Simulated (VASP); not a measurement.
# HgSe (F-43m) in VASP: further runs, part 2 of 2

VASP 6.6.1.

### 5 Single point, PBE

The input, INCAR:

```
PREC = Accurate
ENCUT = 520
EDIFF = 1E-6
ISMEAR = 0
SIGMA = 0.028000000000000004
LREAL = F
LASPH = T
NELM = 80
ALGO = Fast
ISIF = 2
LWAVE = F
LCHARG = T
GGA = PE
LELF = T
LVHAR = T
```

The input, KPOINTS:

```
Automatic mesh
0
Gamma
  8 8 8
```

The input, POSCAR:

```
HgSe
1.0
    0.0000000000      3.0390000000      3.0390000000
    3.0390000000      0.0000000000      3.0390000000
    3.0390000000      3.0390000000      0.0000000000
Hg Se
1 1
Direct
    0.0000000000      0.0000000000      0.0000000000
    0.7500000000      0.7500000000      0.7500000000
```

Potentials or basis: VASP PAW PBE potentials, release 64 (Hg, Se).

Started as:

```console
$ cat potpaw_PBE.64/Hg/POTCAR potpaw_PBE.64/Se/POTCAR > POTCAR
$ mpirun -np 1 vasp_std > vasp.out
```

OUTCAR:

```text
PREC = Accurate
   ENCUT = 520
   EDIFF = 1E-6
   ISMEAR = 0
   LREAL = F
   LASPH = T
   NELM = 80
   ISIF = 2
   GGA = PE

 ion  position               nearest neighbor table
   1  0.000  0.000  0.000-   2 2.63   2 2.63   2 2.63   2 2.63
   2  0.750  0.750  0.750-   1 2.63   1 2.63   1 2.63   1 2.63

  LATTYP: Found a face centered cubic cell.
 ALAT       =     6.0780000000

  Lattice vectors:

 A1 = (   0.0000000000,   3.0390000000,   3.0390000000)
 A2 = (   3.0390000000,   0.0000000000,   3.0390000000)
 A3 = (   3.0390000000,   3.0390000000,   0.0000000000)

Analysis of symmetry for initial positions (statically):
=====================================================================
 Subroutine PRICEL returns:
 Original cell was already a primitive cell.

 Routine SETGRP: Setting up the symmetry group for a
 face centered cubic supercell.

 Subroutine GETGRP returns: Found 24 space group operations
 (whereof 24 operations were pure point group operations)
 out of a pool of 48 trial point group operations.

The static configuration has the point symmetry T_d .

Analysis of symmetry for dynamics (positions and initial velocities):
=====================================================================
 Subroutine PRICEL returns:
 Original cell was already a primitive cell.

 Routine SETGRP: Setting up the symmetry group for a
 face centered cubic supercell.

 Subroutine GETGRP returns: Found 24 space group operations
 (whereof 24 operations were pure point group operations)
 out of a pool of 48 trial point group operations.

The dynamic configuration has the point symmetry T_d .

 Subroutine INISYM returns: Found 24 space group operations
 (whereof 24 operations are pure point group operations),
 and found     1 'primitive' translations

----------------------------------------------------------------------------------------

                                     Primitive cell

  volume of cell :      56.1335

[... 113 lines left out ...]
   GGA     = PE    functional components
   LHFCALC =     F    Hartree Fock is set to
   AEXX    =    0.0000 exact exchange contribution
   IVDW    =     0    specifies the selected vdW correction
   LEPSILON=     F    determine dielectric tensor
   LRPA    =     F    only Hartree local field effects (RPA)
 non-spin polarized calculation
 RMM-DIIS sequential band-by-band and
 Gauss-broadening in eV      SIGMA  =   0.03
  energy-cutoff  :      520.00
  volume of cell :       56.13
 maximum number of plane-waves:      1540
   NGX = 15   NGY = 15   NGZ = 15

 number of electron      18.0000004 magnetization

 Free energy of the ion-electron system (eV)
  ---------------------------------------------------
  ext. energy  EPLUGINS =         0.00000000
  ---------------------------------------------------
  free energy    TOTEN  =        -4.00850883 eV

  energy without entropy =       -4.00842447  energy(sigma->0) =       -4.00846665

 E-fermi :   1.7786     XC(G=0):  -9.0577

 val. band max:        1.7701143277   @ k =   0.0000   0.0000   0.0000
 cond. band min:       2.3905563615   @ k =   0.1250   0.0000   0.0000
 fundamental gap:      0.6204420339
 Fermi energy:         1.7786422595

 k-point     1 :       0.0000    0.0000    0.0000
  band No.  band energies     occupation
      1     -11.7117      2.00000
      2      -5.4162      2.00000
      3      -5.4162      2.00000
      4      -5.4162      2.00000
      5      -4.6684      2.00000
      6      -4.6684      2.00000
      7       0.8348      2.00000
      8       1.7701      1.33333
      9       1.7701      1.33333
     10       1.7701      1.33333
     11       7.2575      0.00000
     12       7.2575      0.00000
     13       7.2575      0.00000
[... 354 lines left out ...]
  band No.  band energies     occupation
      1     -11.1523      2.00000
      2      -5.1932      2.00000
      3      -5.1355      2.00000
      4      -4.7214      2.00000
      5      -4.6490      2.00000
      6      -4.2756      2.00000
      7      -3.5113      2.00000
      8      -0.6032      2.00000
      9       0.2604      2.00000
     10       4.4366      0.00000
     11       7.0645      0.00000
     12       8.0960      0.00000
     13       9.5586      0.00000

 [... further k-points ...]
[... 5 lines left out ...]
  --------------------------------------------------------------------------------------
  -------------------------------------------------------------------------------------
  Total        1.7589683      1.7589683      1.7589683      0.0000000      0.0000000      0.0000000
  in kB       50.2049465     50.2049465     50.2049465      0.0000000      0.0000000      0.0000000
  external PRESSURE =      50.2049465 kB  Pullay stress =       0.0000000 kB

 VOLUME and BASIS-vectors are now :
 -----------------------------------------------------------------------------
  energy-cutoff  :      520.00
  volume of cell :       56.13
      direct lattice vectors                 reciprocal lattice vectors
     0.000000000  3.039000000  3.039000000    -0.164527805  0.164527805  0.164527805
     3.039000000  0.000000000  3.039000000     0.164527805 -0.164527805  0.164527805
     3.039000000  3.039000000  0.000000000     0.164527805  0.164527805 -0.164527805

 POSITION                                       TOTAL-FORCE (eV/Angst)
 -----------------------------------------------------------------------------------
      0.00000      0.00000      0.00000        -0.000000     -0.000000     -0.000000
      4.55850      4.55850      4.55850         0.000000      0.000000      0.000000
 -----------------------------------------------------------------------------------
    total drift:                                0.000000      0.000000      0.000000

  FREE ENERGIE OF THE ION-ELECTRON SYSTEM (eV)
  ---------------------------------------------------
  free  energy   TOTEN  =        -4.0085088336 eV

  energy  without entropy=       -4.0084244714  energy(sigma->0) =       -4.00846665
```

Run time: 17 s. Hardware: 1 thread of Intel Xeon Platinum 8488C (Sapphire Rapids), shared host; peak memory 0.18 GiB.

Results:

- Free energy: -4.0085 eV
- Pressure: 5.0 GPa
- Band gap on the k mesh: none (metal or under the smearing width)

The run has no spin-orbit coupling, so splittings on Hg are missing.

### 6 Relaxation of cell and atoms, BLYP+D3

The input, INCAR:

```
  PREC = Accurate
  ENCUT = 600
  EDIFF = 1E-6
  ISMEAR = -1
  SIGMA = 0.05
  LREAL = F
  LASPH = T
  NELM = 80
  ALGO = Normal
  ISIF = 3
  LWAVE = F
  LCHARG = F
  GGA = B5
  ALDAX = 1.0
  AGGAX = 1.0
  AGGAC = 1.0
  ALDAC = 0.0
  IVDW = 11
  VDW_S6 = 1.0
  VDW_S8 = 1.682
  VDW_SR = 1.094
  VDW_SR8 = 1.0
  IBRION = 2
  NSW = 40
  EDIFFG = -0.02
```

The input, KPOINTS:

```
regular mesh
0
Gamma
  8 8 8
```

POSCAR is that of step 5.

Potentials or basis: VASP PAW PBE potentials, release 64 (Hg, Se).

Started as:

```console
$ cat potpaw_PBE.64/Hg/POTCAR potpaw_PBE.64/Se/POTCAR > POTCAR
$ mpirun -np 1 vasp_std > vasp.out
```

OUTCAR:

```text
PREC = Accurate
   ENCUT = 600
   EDIFF = 1E-6
   ISMEAR = -1
   LREAL = F
   LASPH = T
   NELM = 80
   ISIF = 3
   GGA = B5
   IVDW = 11
   IBRION = 2
   NSW = 40
   EDIFFG = -0.02
 IVDW          = 11

 ion  position               nearest neighbor table
   1  0.000  0.000  0.000-   2 2.63   2 2.63   2 2.63   2 2.63
   2  0.750  0.750  0.750-   1 2.63   1 2.63   1 2.63   1 2.63

  LATTYP: Found a face centered cubic cell.
 ALAT       =     6.0780000000

  Lattice vectors:

 A1 = (   0.0000000000,   3.0390000000,   3.0390000000)
 A2 = (   3.0390000000,   0.0000000000,   3.0390000000)
 A3 = (   3.0390000000,   3.0390000000,   0.0000000000)

Analysis of symmetry for initial positions (statically):
=====================================================================
 Subroutine PRICEL returns:
 Original cell was already a primitive cell.

 Routine SETGRP: Setting up the symmetry group for a
 face centered cubic supercell.

 Subroutine GETGRP returns: Found 24 space group operations
 (whereof 24 operations were pure point group operations)
 out of a pool of 48 trial point group operations.

The static configuration has the point symmetry T_d .

Analysis of symmetry for dynamics (positions and initial velocities):
=====================================================================
 Subroutine PRICEL returns:
 Original cell was already a primitive cell.

 Routine SETGRP: Setting up the symmetry group for a
 face centered cubic supercell.

 Subroutine GETGRP returns: Found 24 space group operations
 (whereof 24 operations were pure point group operations)
 out of a pool of 48 trial point group operations.

The dynamic configuration has the point symmetry T_d .

 Subroutine INISYM returns: Found 24 space group operations
 (whereof 24 operations are pure point group operations),
 and found     1 'primitive' translations

----------------------------------------------------------------------------------------

                                     Primitive cell

  volume of cell :      56.1335

  direct lattice vectors                    reciprocal lattice vectors
     0.000000000  3.039000000  3.039000000    -0.164527805  0.164527805  0.164527805
     3.039000000  0.000000000  3.039000000     0.164527805 -0.164527805  0.164527805
     3.039000000  3.039000000  0.000000000     0.164527805  0.164527805 -0.164527805

  length of vectors
     4.297795016  4.297795016  4.297795016     0.284970518  0.284970518  0.284970518

  position of ions in fractional coordinates (direct lattice)
     0.000000000  0.000000000  0.000000000
     0.750000000  0.750000000  0.750000000

  ion indices of the primitive-cell ions
   primitive index   ion index
                 1           1
                 2           2

----------------------------------------------------------------------------------------

 KPOINTS: regular mesh

Automatic generation of k-mesh.
 Grid dimensions read from file:
 generate k-points for:    8    8    8

 Generating k-lattice:

  Cartesian coordinates                     Fractional coordinates (reciprocal lattice)
    -0.020565976  0.020565976  0.020565976     0.125000000  0.000000000  0.000000000
     0.020565976 -0.020565976  0.020565976     0.000000000  0.125000000  0.000000000
     0.020565976  0.020565976 -0.020565976     0.000000000  0.000000000  0.125000000

  Length of vectors
     0.035621315  0.035621315  0.035621315

  Shift w.r.t. Gamma in fractional coordinates (k-lattice)
     0.000000000  0.000000000  0.000000000

 Subroutine IBZKPT returns following result:
 ===========================================

 Found     29 irreducible k-points:

 Following reciprocal coordinates:
            Coordinates               Weight
  0.000000  0.000000  0.000000      1.000000
  0.125000  0.000000  0.000000      8.000000
  0.250000  0.000000  0.000000      8.000000
  0.375000  0.000000  0.000000      8.000000
  0.500000  0.000000  0.000000      4.000000
  0.125000  0.125000  0.000000      6.000000
[... 16 lines left out ...]
  0.500000  0.250000  0.125000     48.000000
 -0.375000  0.250000  0.125000     24.000000
 [... further k-points ...]
   k-points           NKPTS =     29   k-points in BZ     NKDIM =     29   number of bands    NBANDS=     13
   number of dos      NEDOS =    301   number of ions     NIONS =      2
   total plane-waves  NPLWV =  46656
   dimension x,y,z NGX =    36 NGY =   36 NGZ =   36
   dimension x,y,z NGXF=    72 NGYF=   72 NGZF=   72
   ions per type =               1   1
   NGX,Y,Z   is equivalent  to a cutoff of  13.93, 13.93, 13.93 a.u.
   NGXF,Y,Z  is equivalent  to a cutoff of  27.85, 27.85, 27.85 a.u.
 SYSTEM =  unknown system
   PREC   = accura    normal or accurate (medium, high low for compatibility)
   ISTART =      0    job   : 0-new  1-cont  2-samecut
   ICHARG =      2    charge: 1-file 2-atom 10-const
   ISPIN  =      1    spin polarized calculation?
   LNONCOLLINEAR =      F non collinear calculations
   LSORBIT =      F    spin-orbit coupling
   LASPH  =      T    aspherical Exc in radial PAW
   ENCUT  =  600.0 eV  44.10 Ry    6.64 a.u.   8.58  8.58  8.58*2*pi/ulx,y,z
   NELM   =     80;   NELMIN=  2; NELMDL= -5     # of ELM steps
   EDIFF  = 0.1E-05   stopping-criterion for ELM
   LREAL  =      F    real-space projection
   EDIFFG = -.2E-01   stopping-criterion for IOM
   NSW    =     40    number of steps for IOM
   IBRION =      2    ionic relax: 0-MD 1-quasi-New 2-CG
   NFREE  =      1    steps in history (QN), initial steepest desc. (CG)
   ISIF   =      3    stress and relaxation
   ISYM   =      2    0-nonsym 1-usesym 2-fastsym
   POTIM  = 0.5000    time-step for ionic-motion
   TEBEG  =    0.0;   TEEND  =   0.0 temperature during run
   PSTRESS=    0.0 pullay stress
   NELECT =      18.0000    total number of electrons
   NUPDOWN=      -1.0000    fix difference up-down
   EMIN   =  10.00;   EMAX   =-10.00  energy-range for DOS
   EFERMI =   0.00;   METHOD = LEGACY
   ISMEAR =    -1;   SIGMA  =   0.05  broadening in eV -4-tet -1-fermi 0-gaus
   EFERMI_NEDOS =   21; number of points for ismear=-14 and -15
   IALGO  =     38    algorithm
   IMIX   =      4    mixing-type and parameters
     AMIX     =   0.40;   BMIX     =  1.00
     AMIX_MAG =   1.60;   BMIX_MAG =  1.00
  volume/ion in A,a.u.               =      28.07       189.40
  Fermi-wavevector in a.u.,A,eV,Ry     =   1.120534  2.117502 17.083421  1.255596
  Thomas-Fermi vector in A             =   2.257181
   LORBIT       =      0    0 simple, 1 ext, 2 COOP (PROOUT), +10 PAW based schemes
   GGA     = B5    functional components
   LHFCALC =     F    Hartree Fock is set to
   AEXX    =    0.0000 exact exchange contribution
   IVDW    =    11    specifies the selected vdW correction
   LEPSILON=     F    determine dielectric tensor
   LRPA    =     F    only Hartree local field effects (RPA)
 conjugate gradient relaxation of ions
 non-spin polarized calculation
  energy-cutoff  :      600.00
  volume of cell :       56.13
 maximum number of plane-waves:      1895
 NGX is ok and might be reduce to    36
   NGX = 17   NGY = 17   NGZ = 17

--------------------------------------- Ionic step        1  -------------------------------------------

 number of electron      17.9999998 magnetization

 Free energy of the ion-electron system (eV)
  ---------------------------------------------------
  ext. energy  EPLUGINS =         0.00000000
  ---------------------------------------------------
  free energy    TOTEN  =        -2.94507867 eV

  energy without entropy =       -2.94447479  energy(sigma->0) =       -2.94477673

------------------------ aborting loop because EDIFF is reached ----------------------------------------

 Edisp (eV)   -1.22053

 E8    (eV) :    -0.8518
[... 71 lines left out ...]
--------------------------------------- Ionic step        3  -------------------------------------------

 number of electron      18.0000001 magnetization

 Free energy of the ion-electron system (eV)
  ---------------------------------------------------
  ext. energy  EPLUGINS =         0.00000000
  ---------------------------------------------------
  free energy    TOTEN  =        -3.09557802 eV

  energy without entropy =       -3.09492241  energy(sigma->0) =       -3.09525021

 E-fermi :   1.6679     XC(G=0):  -8.3051

 val. band max:        1.6055155745   @ k =   0.0000   0.0000   0.0000
 cond. band min:       2.1547563374   @ k =   0.1250   0.0000   0.0000
 fundamental gap:      0.5492407629
 Fermi energy:         1.6678928451

 k-point     1 :       0.0000    0.0000    0.0000
  band No.  band energies     occupation
      1     -11.4829      2.00000
      2      -5.2445      2.00000
      3      -5.2445      2.00000
      4      -5.2445      2.00000
      5      -4.6035      2.00000
      6      -4.6035      2.00000
      7       0.5356      2.00000
      8       1.6055      1.55375
      9       1.6055      1.55375
     10       1.6055      1.55375
     11       7.1863      0.00000
     12       7.1863      0.00000
     13       7.1863      0.00000
[... 354 lines left out ...]
  band No.  band energies     occupation
      1     -11.0079      2.00000
      2      -5.0447      2.00000
      3      -4.9987      2.00000
      4      -4.6427      2.00000
      5      -4.5847      2.00000
      6      -4.2573      2.00000
      7      -3.3200      2.00000
      8      -0.5142      2.00000
      9       0.2739      2.00000
     10       4.1192      0.00000
     11       7.0361      0.00000
     12       7.8805      0.00000
     13       9.2985      0.00000

 [... further k-points ...]

------------------------ aborting loop because EDIFF is reached ----------------------------------------

 Edisp (eV)   -1.10381

 E8    (eV) :    -0.7576
[... 25 lines left out ...]
  FREE ENERGIE OF THE ION-ELECTRON SYSTEM (eV)
  ---------------------------------------------------
  free  energy   TOTEN  =        -4.1993929942 eV

  energy  without entropy=       -4.1987373834  energy(sigma->0) =       -4.19906519

 reached required accuracy - stopping structural energy minimisation
```

OSZICAR:

```text
N       E                     dE             d eps       ncg     rms          rms(c)
DAV:   1     0.123827361928E+03    0.12383E+03   -0.94117E+03   754   0.139E+03
DAV:   2     0.206333068506E+01   -0.12176E+03   -0.11551E+03   849   0.294E+02
DAV:   3    -0.332997931289E+01   -0.53933E+01   -0.53690E+01   894   0.628E+01
[... 25 lines left out ...]
DAV:   3    -0.309617665350E+01    0.69181E-02   -0.23839E-02   779   0.158E+00    0.596E-01
DAV:   4    -0.309564689425E+01    0.52976E-03   -0.16671E-03   789   0.470E-01    0.587E-02
DAV:   5    -0.309557839658E+01    0.68498E-04   -0.50287E-04   774   0.342E-01    0.640E-02
DAV:   6    -0.309557796958E+01    0.42700E-06   -0.66855E-05   834   0.111E-01    0.109E-02
DAV:   7    -0.309557801861E+01   -0.49027E-07   -0.53122E-07   512   0.868E-03
   3 F= -.41993930E+01 E0= -.41990652E+01  d E =-.337882E-01
```

Run time: 94 s. Hardware: 1 thread of Intel Xeon Platinum 8488C (Sapphire Rapids), shared host; peak memory 0.22 GiB.

Results:

```yaml
Free_energy: -4.1994 eV
Relaxed_volume: 29.82 Å³/atom
Relaxed_cell: a = 4.385 Å, b = 4.385 Å, c = 4.385 Å, α = 60.00°, β = 60.00°, γ = 60.00°
Space_group_after_relaxing_to_0.05_Å: F-43m (No. 216)
Energy_gained_by_relaxing: 16.9 meV/atom
Ionic_steps: 3
Pressure_after_relaxing: 0.0 GPa
Band_gap_on_the_k_mesh: none (metal or under the smearing width)
Dispersion_energy_per_atom: -0.552 eV
```

The path:
```tsv
step	energy change (eV)	largest force (eV/Å)	pressure (GPa)	volume (Å³)
1	0.0000	0.0000	3.29	56.13
2	-0.0299	0.0000	-0.93	60.95
3	-0.0338	0.0000	0.00	59.64
```

Final structure:
```xyz
2
Lattice="0.0000 3.1010 3.1010 3.1010 0.0000 3.1010 3.1010 3.1010 0.0000" Properties=species:S:1:pos:R:3 pbc="T T T"
Hg    0.0000    0.0000    0.0000
Se    4.6515    4.6515    4.6515
```

Caveat: the PAW data sets were made with another functional, which shifts forces and pressure a little; pairwise dispersion overbinds metals, which lowers pressure and volume.

### 7 The reference run

An earlier run on the cell as given: functional PBEsol; potentials or basis VASP PAW PBE potentials, release 64 (Hg, Se); cutoff 520 eV; k mesh 8 × 8 × 8; occupations fermi-dirac, width 0.05 eV; no spin polarisation.

* Pressure: 1.8 GPa
* Band gap on the k mesh: none (metal or under the smearing width)

### 8 The runs side by side

```tsv
task	level	cell	k mesh	cutoff (eV)	smearing	grid for exact exchange (PRECFOCK)	ladder	mesh quality	gap on the mesh (eV)	pressure (GPa)	relaxed volume (Å³/atom)
single point	PBE	as given	8 × 8 × 8	520	gaussian 0.025 eV	-	-	not flagged	none	5.0	-
single point	PBE	as given	8 × 8 × 8	520	gaussian 0.018 eV	-	-	not flagged	none	5.0	-
relaxation of cell and atoms	HSE03	relaxed	4 × 4 × 4	600	fermi-dirac 0.05 eV	Fast	-	coarse	none	0.0	29.91
single point	PBE	as given	8 × 8 × 8	520	gaussian 0.028 eV	-	-	not flagged	none	5.0	-
relaxation of cell and atoms	BLYP+D3	relaxed	8 × 8 × 8	600	fermi-dirac 0.05 eV	-	-	not flagged	none	0.0	29.82
single point	PBEsol	as given	8 × 8 × 8	520	fermi-dirac 0.05 eV	-	free	not flagged	none	1.8	-
```

Alike in all rows: potentials or basis VASP PAW PBE potentials, release 64 (Hg, Se); no spin polarisation.

Caveats: some runs use coarse meshes; the PAW data sets were made with another functional, which shifts forces and pressure a little (some runs); pairwise dispersion overbinds metals, which lowers pressure and volume (some runs).

Absolute energies hang on the potentials; compare differences alone.
